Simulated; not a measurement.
## CdTe: pressure against volume, fitted

```yaml
crystal:
  lattice:
    - [4.62467, 0.00000, 0.00000]
    - [-2.31233, 4.00508, 0.00000]
    - [0.00000, 0.00000, 10.49998]
  atoms:
    - { symbol: Cd, position: [0.00000, 0.49363, 0.66667] }
    - { symbol: Cd, position: [0.50637, 0.50637, 0.00000] }
    - { symbol: Cd, position: [0.49363, 0.00000, 0.33333] }
    - { symbol: Te, position: [0.00000, 0.49712, 0.16667] }
    - { symbol: Te, position: [0.50288, 0.50288, 0.50000] }
    - { symbol: Te, position: [0.49712, 0.00000, 0.83333] }
```

Atoms are numbered in the order listed.

The cell is the one relaxed in the Materials Project (mp-1492), not relaxed further here; entries there can be hypothetical.

No spin–orbit coupling, which matters for the heavy atoms here.

The calculation used an electronic-structure code, DFT, PBE, all-electron LAPW, scalar-relativistic.

Numerical set-up: a Γ-centred 9×9×4 k mesh, Fermi–Dirac smearing of 0.03 eV, basis error target 0.5 meV/atom, no spin polarisation.

The cell is scaled evenly. Fractional coordinates are held (clamped ions).

```
V (Å³/atom)  P (GPa)
     30.469     2.58
     31.117     1.55
     31.765     0.64
     32.090     0.22
     32.414    -0.18
     32.738    -0.55
     33.062    -0.90
     33.710    -1.55
```

(1) Fit a third-order Birch–Murnaghan curve to the pressures.

(2) Predict the pressure at the withheld volume, 34.359 Å³/atom.

Answers

(1) P = (3B0/2)(y^(7/2) − y^(5/2))[1 + (3/4)(B0′ − 4)(y − 1)] with y = (V0/V)^(2/3) fits within 0.01 GPa for V0 = 32.267 Å³/atom, B0 = 39.3 GPa and B0′ = 4.75.

(2) There y = 0.9590, so the fit gives -2.13 GPa; the run gave -2.12 GPa.

Run times: 9 timed runs behind this (inputs of 6 atoms) took 87 s to 3.7 min of wall time each (median 2.6 min), on 2 threads of various Arm Neoverse and Intel Xeon processors. Launch command: `dft run input.yaml --threads 2 --pin off --max-ram 6144MiB --backend cpu --events-out ev --progress --plain --runs-dir out`. The hosts were shared with other jobs. The program was a development build.
